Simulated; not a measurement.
# Hf₃N₂ (R3m): electronic heat capacity and spin susceptibility from the density of states

Level of theory: DFT r2SCAN, scalar-relativistic, plane waves, PAW.

Plane waves to 500 eV, a k mesh through Γ of 12×12×12 on the computed 5-atom cell and Gaussian smearing (0.10 eV); no spin polarisation.

Relaxed cell: R3m, a = 3.185 Å, b = 3.185 Å, c = 23.742 Å, α = 90.00°, β = 90.00°, γ = 120.00°, 5 atoms in the primitive cell. Whether it is the stable form of this composition wasn't checked.

The density of states at the Fermi level is 2.339 states/eV in the cell of 5 atoms (1 formula unit; both spins, tetrahedra on a 18×18×18 mesh).

Task: What Sommerfeld coefficient and Pauli susceptibility does this give?

Result: Per formula unit N(E_F) = 2.339 states/eV. γ = (π²/3) k_B² N(E_F) N_A = 2.357 mJ/(mol K²) per state/eV, so γ = 5.5 mJ/(mol K²), a mole of formula units. χ_P = μ_B² N(E_F) N_A = 3.23×10⁻⁵ emu/mol per state/eV gives 7.6×10⁻⁵ emu/mol. This is the bare band result: a measured γ of the same phase is as a rule larger by a factor 1 + λ from phonons and spin fluctuations, the spin part of χ is larger by the Stoner factor, and a measured χ also holds orbital and core terms. N(E_F) at one energy is sensitive to the mesh where the density of states has sharp peaks.

Spin-orbit coupling is left out, which matters for the bands of heavy elements.

Timing: a run of the r2SCAN single point behind this (5 atoms in its input) took 3.5 min of wall time on one thread of AMD EPYC 9R45 (Zen 5), with a peak memory of 1.8 GiB. The command was `dft run input.yaml --threads 1 --pin off --max-ram 2560MiB --backend cpu --events-out ev --progress --plain --runs-dir out`. The host was shared, and the program was a development build.
